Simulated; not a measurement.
**CO on several surfaces: where does it stick?**

Plane-wave DFT, PBE+D3(BJ), scalar-relativistic PAW potentials, cutoff 420 eV, no spin-orbit coupling; no spin polarisation. One CO on the relaxed slab of each surface, relaxed from 2 starts; the lowest end is kept. E_ads counts from the clean slab and the free molecule, negative is bound, no zero-point or thermal terms.

| surface | area per molecule (Å²) | slab thickness (Å) |
| --- | --- | --- |
| GaN (P6_3mc)(100), top plane GaN closed with H | 33 | 6.5 |
| W (Im-3m)(110), top plane W | 28 | 4.5 |
| WC (P-6m2)(100), top plane W | 33 | 5.9 |
| ZrN (Fm-3m)(111), top plane Zr | 36 | 6.6 |

Order the surfaces by binding, and say what becomes of the molecule.

| surface | E_ads (eV) | ends as | lowest atom over the slab (Å) |
| --- | --- | --- | --- |
| ZrN (Fm-3m)(111), top plane Zr | -3.41 | one piece | 1.23 |
| WC (P-6m2)(100), top plane W | -2.25 | one piece | 1.76 |
| W (Im-3m)(110), top plane W | -1.90 | one piece | 1.69 |
| GaN (P6_3mc)(100), top plane GaN closed with H | -0.20 | one piece | 1.46 |

What does that mean for selective growth or etching at 600 K?

Where it stays in one piece the residence time is τ = 10⁻¹³ s × exp(−E_ads/k_BT): ZrN (Fm-3m)(111), top plane Zr 10^16 s, WC (P-6m2)(100), top plane W 10^6 s, W (Im-3m)(110), top plane W 10^3 s, GaN (P6_3mc)(100), top plane GaN closed with H 10^-11 s. Times of over a second mean that it doesn't desorb within a process step: it stays, reacts or is displaced. The spread of 3.21 eV between the strongest and the weakest surface is 62 k_BT, which favours ZrN (Fm-3m)(111), top plane Zr. Selectivity in a process also hangs on barriers, coverage, defects and the groups that really cover the surface; few starts were tried, so lower ends can exist.

Spin-orbit coupling, left out, matters for the members with heavy elements. Slabs are thin, meshes coarse (errors of a tenth or two of an eV), and their faces ideal or simply closed, not reconstructed as in a reactor.

Cost: about 270 core-minutes for the runs cited, on Arm Neoverse V1, AMD EPYC 7R43 (Zen 3), Intel Xeon Platinum 8259CL (Skylake/Cascade Lake) (shared hosts).